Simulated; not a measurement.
A run of the program:

The input input.yaml:

```yaml
crystal:
  lattice:
    - [0.0, 2.92585, 2.92585]
    - [2.92585, 0.0, 2.92585]
    - [2.92585, 2.92585, 0.0]
  atoms:
    - { symbol: Hg, position: [0.0, 0.0, 0.0] }
    - { symbol: S, position: [0.75, 0.75, 0.75] }
kpoints:
  mp_grid: { grid: [6, 6, 6] }
  band_path:
    path:
      - [0.0, 0.0, 0.0]
      - [0.5, 0.0, 0.5]
      - [0.5, 0.25, 0.75]
      - [0.375, 0.375, 0.75]
      - [0.0, 0.0, 0.0]
      - [0.5, 0.5, 0.5]
      - [0.625, 0.25, 0.625]
      - [0.5, 0.25, 0.75]
    npoints: 10
scf:
  occupations: { method: fermi_dirac, width: 0.05 }
hamiltonian:
  xc: pbesol
  pseudopotentials: { kind: all_electron, lapw: { basis_error: 0.001 } }
magnetization:
  noncollinear: true
  spin_orbit: true
output:
  forces: true
  stress: true
  eigenvalues: true
```

Potentials or basis: all-electron LAPW, relativistic spinors.

Run with:

```bash
$ dft run input.yaml --threads 1 --pin off --max-ram 3072MiB --backend cpu --events-out ev --progress --plain --runs-dir out
```

Hardware: 1 thread of Arm Neoverse V2, with other jobs on the host.

Question: Estimate the wall time of this run.

Answer: It took 120 s on 1 thread of Arm Neoverse V2, with other jobs on the host, peak memory 0.46 GiB. Counts: scf iterations 7, plane waves 459, k points 16, bands 70.
